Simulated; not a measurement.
# FeSb under changes of volume

One of the cells (18.308 Å³/atom); the others are scaled copies at fixed shape and fractional positions:

```
Sb Fe
1.0
     4.06000    0.00000    0.00000
    -2.03000    3.51606    0.00000
     0.00000    0.00000    5.13000
Sb Fe
2 2
Direct
  0.66667 0.33333 0.75000
  0.33333 0.66667 0.25000
  0.00000 0.00000 0.50000
  0.00000 0.00000 0.00000
```

| Quantity | Value |
| --- | --- |
| Program | unnamed code |
| Functional | PBEsol |
| Potentials or basis | built-in PAW |
| Cutoff | 420 eV (not typed: the program's choice for these potentials) |
| k mesh | 8 × 8 × 5 |
| Occupations | fermi-dirac, width 0.05 eV |
| Spin | collinear spin, ferromagnetic start |
| Starting moments | [0.0, 0.0, 3.0, 3.0] μB |

```tsv
volume (Å³/atom)	energy over the lowest point (meV/atom)	pressure (GPa)	moment (μB per cell)
17.209	0.00	-4.0	2.32
17.576	12.51	-6.3	2.45
17.942	29.44	-7.9	2.71
18.308	49.03	-9.1	3.02
18.674	71.06	-10.2	3.24
19.040	95.82	-11.1	3.44
19.406	?	?	?
```

Question: What does the run at 19.406 Å³/atom give?

Answer: Energy over the lowest point 122.29 meV/atom; pressure -11.4 GPa; moment 3.78 μB per cell.

Worked out: A Birch-Murnaghan fit of order 3 (a polynomial in V^(-2/3)) to the other rows has no minimum within the range. It gives 122.02 meV/atom at 19.406 Å³/atom, against the run's 122.29, and -dE/dV = -11.8 GPa, against -11.4. A parabola through the other rows of the moment, of slope 0.712 μB per Å³/atom there, extrapolates to 3.72 μB, against the run's 3.78.

Energies are extrapolated to zero smearing.

Caveats: only a ferromagnetic start was run, and an antiferromagnetic order may lie lower in energy; the PAW data sets come from PBE, with cores solved anew for the run's functional, which leaves a small shift of forces and pressure.

Timing: 7 timed runs behind this (PBEsol single point; inputs of 4 atoms) took 5.5 to 7 s of wall time each (median 6.2 s), on 2 threads of Intel Xeon 6975P-C (Granite Rapids). Launch command: `dft run input.yaml --threads 2 --pin off --max-ram 5632MiB --backend cpu --events-out ev --progress --plain --runs-dir out`. The hosts were shared, and the program was a development build.
